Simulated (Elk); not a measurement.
## Compton profiles of AlAs (F-43m)

```xyz
2
Lattice="0.0000 2.8304 2.8304 2.8304 0.0000 2.8304 2.8304 2.8304 0.0000" Properties=species:S:1:pos:R:3 pbc="T T T"
Al    0.0000    0.0000    0.0000
As    4.2456    4.2456    4.2456
```

The conventional cell has a = 5.661 Å, b = 5.661 Å, c = 5.661 Å, α = 90.00°, β = 90.00°, γ = 90.00°. Around Al (atom 1) lie 4 As at 2.45 Å. As (atom 2) has 4 Al at 2.45 Å as nearest neighbours.

Unless marked otherwise, the numbers come from LDA, all-electron APW+lo in Elk 11.2.3 with local patches, scalar-relativistic. k mesh 8×8×8, Fermi-Dirac smearing of 0.027 eV, RKmax 7.5. Cell and positions are as listed in the database, not relaxed.

The momentum density of the 24 electrons in bands (cores left out) is summed up to 8 bohr⁻¹ and integrated over planes: J(p) = ∬ ρ(p) d²p⊥, in electrons a cell per bohr⁻¹, impulse approximation, no correlation correction.

(1) What are the directional profiles (Cartesian directions)?

(2) How many electrons have |p| along the first direction under 4 bohr⁻¹, and how large is the anisotropy?

Results:

(1) 

```json
{"p (bohr⁻¹)": "0.00", "J[100]": "7.661", "J[110]": "7.714", "J[111]": "7.667"}
{"p (bohr⁻¹)": "0.25", "J[100]": "7.443", "J[110]": "7.369", "J[111]": "7.341"}
{"p (bohr⁻¹)": "0.50", "J[100]": "6.223", "J[110]": "6.064", "J[111]": "6.277"}
{"p (bohr⁻¹)": "0.75", "J[100]": "4.271", "J[110]": "4.602", "J[111]": "4.342"}
{"p (bohr⁻¹)": "1.00", "J[100]": "2.836", "J[110]": "2.747", "J[111]": "2.829"}
{"p (bohr⁻¹)": "1.25", "J[100]": "2.337", "J[110]": "2.311", "J[111]": "2.318"}
{"p (bohr⁻¹)": "1.50", "J[100]": "2.125", "J[110]": "2.130", "J[111]": "2.127"}
{"p (bohr⁻¹)": "1.75", "J[100]": "1.965", "J[110]": "1.963", "J[111]": "1.972"}
{"p (bohr⁻¹)": "2.00", "J[100]": "1.805", "J[110]": "1.802", "J[111]": "1.806"}
{"p (bohr⁻¹)": "2.25", "J[100]": "1.637", "J[110]": "1.639", "J[111]": "1.628"}
{"p (bohr⁻¹)": "2.50", "J[100]": "1.467", "J[110]": "1.469", "J[111]": "1.452"}
{"p (bohr⁻¹)": "2.75", "J[100]": "1.301", "J[110]": "1.296", "J[111]": "1.295"}
{"p (bohr⁻¹)": "3.00", "J[100]": "1.144", "J[110]": "1.143", "J[111]": "1.150"}
{"p (bohr⁻¹)": "3.25", "J[100]": "0.998", "J[110]": "1.003", "J[111]": "1.010"}
{"p (bohr⁻¹)": "3.50", "J[100]": "0.866", "J[110]": "0.863", "J[111]": "0.871"}
{"p (bohr⁻¹)": "3.75", "J[100]": "0.749", "J[110]": "0.746", "J[111]": "0.743"}
{"p (bohr⁻¹)": "4.00", "J[100]": "0.643", "J[110]": "0.645", "J[111]": "0.636"}
```

(2) Twice the area under J[100] is 20.66 (the cutoff trims the planes, and the coarse grid in p adds an error of a per cent or so) of 24; the rest lies at higher momentum, in the tails that orthogonality to the cores and any tightly bound shells give, or beyond the cutoff. Against J[100], the largest difference is J[110] − J[100] near p = 0.75, 0.331, or 4.3 % of J(0).

Known limits: this read-out of Elk was held against a second program or published values on a few crystals only; momentum cutoff trims the tails of tight shells.

The Elk run behind this (2 atoms in its input, one SCF iteration) took 2.1 min on one thread of Arm Neoverse N1. The command was `OMP_NUM_THREADS=1 elk`. The host was shared, so the time is rough.
